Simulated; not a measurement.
# CaF₂: stationary points along a deformation path

Level of theory: DFT PBEsol, scalar-relativistic, plane waves, PAW. The runs took a 420 eV cutoff, a Γ-centred 8×8×8 mesh and Gaussian smearing (0.05 eV). No spin polarisation. Energies are free energies at this smearing, counted from the undisturbed cell; pressure is positive in compression.

The starting cell (relaxed at this level):

```xyz
3
Lattice="0.0000 2.7104 2.7104 2.7104 0.0000 2.7104 2.7104 2.7104 0.0000" Properties=species:S:1:pos:R:3 pbc="T T T"
Ca    0.0000    0.0000    0.0000
F     1.3552    1.3552    1.3552
F     4.0656    4.0656    4.0656
```

At fixed volume and fractional coordinates, lengths along (0.000, 0.000, 1.000) are scaled against those across it; ρ is that ratio over its starting value. V = 13.274 Å³/atom. Δσ is the stress along the axis less the mean stress across it (compression positive).

| ρ | ΔE (meV/atom) | Δσ (GPa) | space group |
| --- | --- | --- | --- |
| 0.650 | 770.0 | 79.76 | I4/mmm |
| 0.707 | 458.9 | 55.38 | I4/mmm |
| 0.780 | 218.5 | 34.36 | I4/mmm |
| 0.850 | 89.5 | 20.55 | I4/mmm |
| 0.920 | 23.0 | 10.07 | I4/mmm |
| 0.960 | 5.5 | 4.88 | I4/mmm |
| 1.000 | 0.0 | 0.00 | Fm-3m |
| 1.050 | 7.9 | -5.91 | I4/mmm |
| 1.100 | 30.6 | -11.79 | I4/mmm |
| 1.200 | 115.8 | -23.98 | I4/mmm |
| 1.300 | 250.2 | -37.20 | I4/mmm |
| 1.414 | 460.0 | -53.65 | I4/mmm |
| 1.500 | 656.1 | -66.86 | I4/mmm |

How does the stress give the slope of the energy, and where is the energy stationary?

Along the path d ln(length) is 2/3 d ln ρ on the axis and −1/3 d ln ρ across it, so dE/d ln ρ = −(2/3) V Δσ: the energy falls with ρ where Δσ is positive. Δσ vanishes or changes sign at ρ = 1.000 (Fm-3m), a minimum at 0.0 meV/atom. Pairs of stationary points between two samples would go unseen, and could change a minimum read from distant neighbours into a maximum. At ρ = 1.000 the cell is cubic, where symmetry alone makes the stress isotropic and the slope zero.

Which shear constant sets the curvature at ρ = 1?

For a cubic crystal E/V = (2/3) C (ln ρ)² with C = C′ = (C11 − C12)/2, so Δσ = −2C ln ρ. The parabola of Δσ against ln ρ through ρ = 0.960, 1 and 1.050 gives C ≈ 60 GPa with the ions clamped, rough because the steps are large.

Integrate that slope from ρ = 1 to 1.200 by the trapezoid rule.

With V/N in Å³ and 1 eV/Å³ = 160.2 GPa the slopes at ρ = 1.000, 1.050, 1.100, 1.200 are 0, 326, 651, 1324 meV/atom per unit of ln ρ. The steps add 8.0 + 22.7 + 85.9 = 116.6 meV/atom, against 115.8 from the energies; the trapezoid rule misses the curvature of the slope within each step.

Cost: 13 runs of about 0.15 core-minutes in all, on AMD EPYC 9R45 (Zen 5) (shared hosts).